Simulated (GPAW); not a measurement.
Crystal: ZrTiN2.

```
Zr Ti N
1.0
     3.15874    0.00000    0.00000
     0.00000    3.15874    0.00000
     0.00000    0.00000    4.45966
Zr Ti N
1 1 2
Direct
  0.00000 0.00000 0.00000
  0.50000 0.50000 0.50000
  0.50000 0.50000 0.00000
  0.00000 0.00000 0.50000
```

The cell comes from a database or a generator and needn't be the stable form of this composition.

Base run:

```yaml
Program: GPAW 26.7.0
Functional: PBEsol
Potentials_or_basis: PAW data sets generated in the run's folder for this functional
Cutoff: 600 eV
Basis: pw
k_mesh: 7 × 7 × 5
Occupations: fermi-dirac, width 0.05 eV
Spin: no spin polarisation
```

Its results: pressure -17.3 GPa.

**Question.** The run is repeated on the same cell with these changes: cutoff from 600 eV to 800 eV. What comes out?

**Answer.** Pressure -11.3 GPa.

Caveats: the cutoff is short for stress and forces, so pressures can be off by a GPa or more (some runs); so large a pressure means that the cell lies far from this level's equilibrium, or that cutoff or potentials fall short (some runs).

Wall times with 4 atoms in the input: PBEsol single point, 29 s on one thread of Intel Xeon Platinum 8488C (Sapphire Rapids); PBEsol band structure, 2.6 min on one thread of Arm Neoverse V1. The times give a sense of scale, and aren't a controlled comparison. The hosts were shared, so the times are rough.
